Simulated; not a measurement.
LaIn3: the effect of functional

The system is LaIn3.

```
CELL_PARAMETERS angstrom
4.77405 0.00000 0.00000
0.00000 4.77405 0.00000
0.00000 0.00000 4.77405
ATOMIC_POSITIONS crystal
La 0.00000 0.00000 0.00000
In 0.50000 0.50000 0.00000
In 0.00000 0.50000 0.50000
In 0.50000 0.00000 0.50000
```

The cell comes from a database or a generator and needn't be the stable form of this composition.

Alike in all runs:

```yaml
Program: an electronic-structure code
Task: band structure
Potentials_or_basis: all-electron LAPW, scalar-relativistic
Basis_error_allowed: 0.002 eV/atom
k_mesh: 6 × 6 × 6
Occupations: fermi-dirac, width 0.05 eV
Spin: no spin polarisation
```

```tsv
functional	cutoff	pressure (GPa)
PBEsol	149 eV (chosen from the basis error)	?
LDA	150 eV (chosen from the basis error)	-3.9
r2SCAN	149 eV (chosen from the basis error)	-0.1
```

Task: What does the run with functional PBEsol give?

Result: Pressure -2.2 GPa.

Time and hardware: 3 timed runs behind this (inputs of 4 atoms) needed 8.1 to 10 s of wall time each, on 4 threads of Arm Neoverse V1. The hosts were shared with other jobs. The program was a development build.
